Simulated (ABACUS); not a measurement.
**YAu under changes of volume**

One of the cells (22.540 Å³/atom); the others are scaled copies at fixed shape and fractional positions:

```
CELL_PARAMETERS angstrom
3.55900 0.00000 0.00000
0.00000 3.55900 0.00000
0.00000 0.00000 3.55900
ATOMIC_POSITIONS crystal
Au 0.00000 0.00000 0.00000
Y 0.50000 0.50000 0.50000
```

- Program: ABACUS 3.10.1
- Functional: PBE
- Potentials or basis: PseudoDojo NC SR 0.4.1 PBE standard
- Cutoff: 1034 eV
- Density cutoff: 4136 eV
- Basis: plane waves
- k mesh: 8 × 8 × 8
- Occupations: fermi-dirac, width 0.05 eV
- Spin: no spin polarisation

| volume (Å³/atom) | energy over the lowest point (meV/atom) | pressure (GPa) |
| --- | --- | --- |
| 21.188 | 65.22 | 10.5 |
| 21.638 | 39.61 | 7.9 |
| 22.089 | 20.94 | 5.5 |
| 22.540 | ? | ? |
| 22.991 | 1.74 | 1.5 |
| 23.442 | 0.00 | -0.2 |
| 23.892 | 2.82 | -1.8 |

Question: What does the run at 22.540 Å³/atom give?

Answer: Energy over the lowest point 8.53 meV/atom; pressure 3.4 GPa.

Worked out: A Birch-Murnaghan fit of order 3 (a polynomial in V^(-2/3)) to the other rows has its minimum at 23.38 Å³/atom with B0 = V·E''(V) = 85 GPa and B' = 4.5. It gives 8.52 meV/atom at 22.540 Å³/atom, against the run's 8.53, and -dE/dV = 3.4 GPa, against 3.4.

Energies are extrapolated to zero smearing.

Run times: 7 timed runs behind this (PBE equation of state; inputs of 2 atoms) took 8.2 to 9.6 s of wall time each (median 9 s), on 4 MPI ranks of Intel Xeon Platinum 8488C (Sapphire Rapids). Launch command: `OMP_NUM_THREADS=1 mpirun -np 4 abacus > log`. The hosts were shared with other jobs.
